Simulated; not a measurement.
Runs of the program on NiS. It takes space group P6_3/mmc (No. 194, hexagonal). Conventional cell: a = 3.425 Å, b = 3.425 Å, c = 5.340 Å, α = 90.00°, β = 90.00°, γ = 120.00°. Ni (site symmetry -3m) is surrounded by 6 S at 2.39 Å and 2 Ni at 2.67 Å. Around S (site symmetry -6m2) lie 6 Ni at 2.39 Å.

```tsv
task	level	U	cell	k mesh	cutoff (eV)	points for each segment of the path	hubbard projectors	double counting	mesh quality	gap on the mesh (eV)	pressure (GPa)	moment (μB)	relaxed volume (Å³/atom)
band structure	BLYP	-	as given	9 × 9 × 5	420	14	-	-	not flagged	none	(a)	0.00	-
band structure	HSE03	-	as given	5 × 5 × 3	420	4	-	-	coarse	0.24	-	3.99	-
band structure	PBEsol+U	Ni d U = 1 eV	as given	9 × 9 × 5	420	14	ortho-atomic (the default)	fll (the default)	not flagged	none	-6.0	0.00	-
relaxation of cell and atoms	PBEsol	-	relaxed	9 × 9 × 5	420	-	-	-	not flagged	-	0.0	0.00	12.75
band structure	PBEsol+U	Ni d U = 3 eV	as given	9 × 9 × 5	420	14	ortho-atomic (the default)	fll (the default)	not flagged	0.32	-0.8	0.00	-
phonons	PBEsol	-	as given	7 × 7 × 4	420	-	-	-	not flagged	none	-	0.00	-
relaxation of cell and atoms	PBEsol+D4	-	relaxed	9 × 9 × 5	420	-	-	-	not flagged	none	0.0	0.00	12.55
band structure	r2SCAN0	-	as given	5 × 5 × 3	500	4	-	-	coarse	(b)	-	4.00	-
```

Alike in all rows: potentials or basis built-in PAW; spin collinear, ferromagnetic start; smearing fermi-dirac 0.05 eV.

Problem. Fill in the values left out.

Solution. (a) 7.5; (b) 2.08.

Caveats: some runs use coarse meshes; the PAW data sets come from PBE, with cores solved anew for the run's functional, which leaves a small shift of forces and pressure; the magnetic or orbital state may not be the lowest (some runs); the plane-wave basis is chosen anew once the cell has moved, so the energies of steps on either side of that aren't comparable (some runs); the potentials were made for another functional, which shifts forces and pressure (some runs); the k mesh misses the band edges, so the gap on the mesh is wider than the one along the path (some runs); pairwise dispersion overbinds metals, which lowers pressure and volume (some runs).

A gap of «none» marks a metal or a gap under the smearing width.

Not every run made on this cell is shown here.

Wall time of the runs: BLYP band structure (4 atoms), 34 s; PBEsol cell relaxation (4 atoms), 46 s; PBEsol+D4 cell relaxation (4 atoms), 51 s; PBEsol+U band structure (2 runs, 4 atoms), 60 s to 1.7 min each; PBEsol phonon run, 90 s; HSE03 band structure (4 atoms), 25 min; r2SCAN0 band structure (4 atoms), 36 min. They ran on 2 threads of Arm Neoverse V1 or Intel Xeon at 2.5 GHz (Skylake/Cascade Lake). Launch command: `dft run input.yaml --threads 2 --pin off --max-ram 5632MiB --backend cpu --events-out ev --progress --plain --runs-dir out`. This isn't a like-for-like benchmark. The hosts were shared with other jobs. The program was a development build.
